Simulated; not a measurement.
**PbS with phosphorus replacing S: Gradients around a point defect**

Defect: phosphorus replacing S, cell charge -1, 54 atoms; a supercell of PbS (rock salt type, Fm-3m) built from a structure deposited in the COD, with the ions relaxed around the defect (PBE).

```cif
data_PPb27S26
_symmetry_space_group_name_H-M 'Fm-3m'
_symmetry_Int_Tables_number 225
_cell_length_a 17.7945
_cell_length_b 17.7945
_cell_length_c 17.7945
_cell_angle_alpha 90.000
_cell_angle_beta 90.000
_cell_angle_gamma 90.000
loop_
_atom_site_label
_atom_site_type_symbol
_atom_site_symmetry_multiplicity
_atom_site_Wyckoff_symbol
_atom_site_fract_x
_atom_site_fract_y
_atom_site_fract_z
Pb1 Pb 32 f 0.3338 0.8338 0.8338
Pb2 Pb 24 e 0.5000 0.0000 0.8380
Pb6 Pb 48 h 0.8341 0.1659 0.0000
Pb27 Pb 4 a 0.0000 0.5000 0.5000
P P 4 b 0.5000 0.0000 0.0000
S29 S 48 i 0.6672 0.1672 0.0000
S32 S 32 f 0.8331 0.1669 0.1669
S42 S 24 e 0.0000 0.5000 0.3340
```

One atom of each set is listed; the run and its k-mesh use a cell of 54 atoms with edges of 12.58, 12.58, 12.58 Å.

Computed with an electronic-structure code: DFT, PBE, plane waves and PAW, scalar-relativistic, 420 eV cutoff, Γ-centred 2×2×2 k-points, Fermi–Dirac smearing 0.01 eV, cell charge -1.

C_Q = eQV_zz/h, which is 24.18 MHz for Q = 1 b and V_zz = 10²¹ V/m²; η = (V_xx − V_yy)/V_zz.

Moments used: Q(33S) = -69.40 mb. A dash for C_Q marks nuclei without such a moment.

(1) What gradients do the nuclei at and around the defect feel?

Results:

(1) The run is not spin-polarised.

| site | atoms alike | distance (Å) | to the next image (Å) | V_zz (10²¹ V/m²) | η | C_Q (MHz) |
| --- | --- | --- | --- | --- | --- | --- |
| P | 1 | 0.00 | 12.58 | 0.00 | – | – |
| Pb2 | 6 | 2.88 | 10.74 | -19.66 | 0.00 | – |
| S29 | 12 | 4.21 | 8.37 | -0.58 | 0.34 | 0.979 |
| Pb1 | 8 | 5.12 | 8.90 | <0.005 | – | – |
| S42 | 6 | 5.94 | 9.37 | -1.26 | 0.00 | 2.11 |
| Pb6 | 12 | 6.64 | 6.64 | 1.77 | 0.49 | – |
| S32 | 8 | 7.26 | 7.26 | 0.074 | 0.00 | -0.124 |
| Pb27 | 1 | 8.90 | 8.90 | 0.00 | – | – |

In the pure host every site is cubic and has no gradient, so all of these come from the defect and its images.

The impurity has 6 Pb at 2.88 Å.

The defect repeats with the cell of 54 atoms, so it feels its images. Pb6, S32 and Pb27 lie about as near to a second image as to the first, so V_zz and η there (zeros too) aren't those beside a lone defect. The relaxation keeps the site symmetry m-3m of the start, so the impurity can't leave its site; a start off the site could end lower. A uniform background compensates the cell's charge. Spin–orbit coupling is left out, which by the program's warning shifts gradients at and beside heavy atoms such as Pb by some per cent, and by up to a factor of two. With a gap of 0.3 eV on this mesh, small gradients can still move by 0.1 × 10²¹ V/m² or more as the k-mesh gets denser.

A run of the calculation behind this (54 atoms in its input) took 95 s of wall time on 4 threads of Intel Xeon Platinum 8488C (Sapphire Rapids), with a peak memory of 6.9 GiB. The command was `dft run input.yaml --threads 4 --pin off --max-ram 8192MiB --backend cpu --events-out ev --progress --plain --runs-dir out`. The machine was shared with other jobs. The program was a development build.
